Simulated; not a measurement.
Runs of the program on MnIr. The structure is tetragonal, space group P4/mmm (No. 123). The conventional cell has a = 2.726 Å, b = 2.726 Å, c = 3.643 Å, α = 90.00°, β = 90.00°, γ = 90.00°. Ir (site symmetry 4/mmm) is surrounded by 8 Mn at 2.65 Å and 4 Ir at 2.73 Å. Mn (site symmetry 4/mmm) is surrounded by 8 Ir at 2.65 Å and 4 Mn at 2.73 Å.

```tsv
spin	k mesh	gap on the mesh (eV)	pressure (GPa)	moment (μB)
off	10 × 10 × 7	none	(a)	-
non-collinear, random start	7 × 7 × 5	none	-9.4	1.74
collinear, random start	10 × 10 × 7	none	-10.3	1.59
collinear, ferrimagnetic start	10 × 10 × 7	none	-10.3	1.59
collinear, ferromagnetic start	10 × 10 × 7	none	-10.3	1.59
collinear, antiferromagnetic start	10 × 10 × 7	none	-10.3	1.59
```

Alike in all rows: task single point; level PBE; potentials or basis built-in PAW; cell as given; cutoff (eV) 420; smearing fermi-dirac 0.05 eV.

Estimate the missing entries.

(a) -17.1.

Caveats: the starting moments weren't kept (some runs).

A k mesh can miss the band edges, and the runs leave out spin-orbit coupling on Ir.

A gap of «none» marks a metal or a gap under the smearing width.

Cost: 6 timed runs behind this (PBE single point; inputs of 2 atoms) took 1.1 to 18 s of wall time each (median 4.7 s), on 2 threads of Arm Neoverse V2. Launch command: `dft run input.yaml --threads 2 --pin off --max-ram 5632MiB --backend cpu --events-out ev --progress --plain --runs-dir out`. The hosts were shared with other jobs. The program was a development build.
